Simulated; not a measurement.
Strain response of MgCl$_{2}$

These are results of DFT PBE, scalar-relativistic, plane waves, PAW, not measurements. (420 eV cutoff, 9×9×4 k-mesh, Gaussian smearing of 0.02 eV, no spin polarisation)

Starting point, cell and atoms relaxed:

```xyz
3
Lattice="3.6749 0.0000 0.0000 -1.8374 3.1825 0.0000 0.0000 0.0000 6.7998" Properties=species:S:1:pos:R:3 pbc="T T T"
Mg    0.0000    0.0000    0.0000
Cl    0.0000    2.1217    1.3726
Cl    1.8374    1.0608    5.4272
```

Deformation: biaxial strain in the a-b plane, with the length and tilt of c and the atoms relaxed, all within the symmetry that the strain leaves. Energies are extrapolated to zero smearing. Stress is positive in compression, on the Cartesian axes of the cell above. Gaps are Kohn–Sham gaps over the whole zone.

Strains computed: -6.0, -4.0, -2.0, +2.0, +4.0, +6.0 %.

Question: At which strain does the energy stand 48.6 meV/atom over the relaxed crystal with σxx = 5.42, σyy = 5.42, σzz = 0.00 GPa?

Answer: -6.0 %. The gap there is 5.84 eV against 5.66 unstrained.

This form isn't the usual stable structure of the compound.

Run times: 14 of the runs behind this (inputs of 3 atoms) needed 1.7 to 11 s of wall time each (median 4.2 s), on one thread (processor not recorded). Of these: PBE single point, 1.7 s; PBE cell relaxation (6 runs), 5.4 to 11 s each. This isn't a like-for-like benchmark. The program was a development build.
